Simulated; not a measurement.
Runs of the program on InRh. Symmetry: Pm-3m, No. 221, cubic system. Conventional cell: a = 3.196 Å, b = 3.196 Å, c = 3.196 Å, α = 90.00°, β = 90.00°, γ = 90.00°. Around In (site symmetry m-3m) lie 8 Rh at 2.77 Å. Rh (site symmetry m-3m) has 8 In at 2.77 Å as nearest neighbours.

```tsv
task	level	potentials or basis	cell	cutoff (eV)	gap on the mesh (eV)	pressure (GPa)	V0 of scaled cells (Å³/atom)	relaxed volume (Å³/atom)	B0 (GPa)
relaxation of cell and atoms	PBEsol	built-in PAW	relaxed	420	none	0.0	-	16.22	-
equation of state	PBEsol	JTH PAW	as given	9000	-	-	(a)	-	174
equation of state	PBEsol	PseudoDojo standard	as given	1197	-	-	(b)	-	174
equation of state	PBEsol	built-in PAW earlier set	as given	710	-	-	16.22	-	174
relaxation of cell and atoms	PBEsol+D3(BJ)-ATM	built-in PAW	relaxed	420	none	0.0	-	15.82	-
```

Alike in all rows: no spin polarisation; k mesh 8 × 8 × 8; smearing fermi-dirac 0.05 eV.

Problem. Fill in the values left out.

Solution. (a) 16.21; (b) 16.27.

Caveats: the plane-wave basis is chosen anew once the cell has moved, so the energies of steps on either side of that aren't comparable (some runs); the PAW data sets come from PBE, with cores solved anew for the run's functional, which leaves a small shift of forces and pressure (some runs); pairwise dispersion overbinds metals, which lowers pressure and volume (some runs).

A k mesh can miss the band edges, and the runs leave out spin-orbit coupling on In, Rh.

A gap of «none» marks a metal or a gap under the smearing width.

Time and hardware: 5 timed runs behind this (inputs of 2 atoms) needed 3 s to 5.7 min of wall time each (median 10 s), on 2 threads of Intel Xeon Platinum 8375C (Ice Lake). Of these: PBEsol cell relaxation, 3 s; PBEsol equation of state (3 runs), 10 s to 5.7 min each. Each time covers all that its run computed. The hosts were shared with other jobs. The program was a development build.
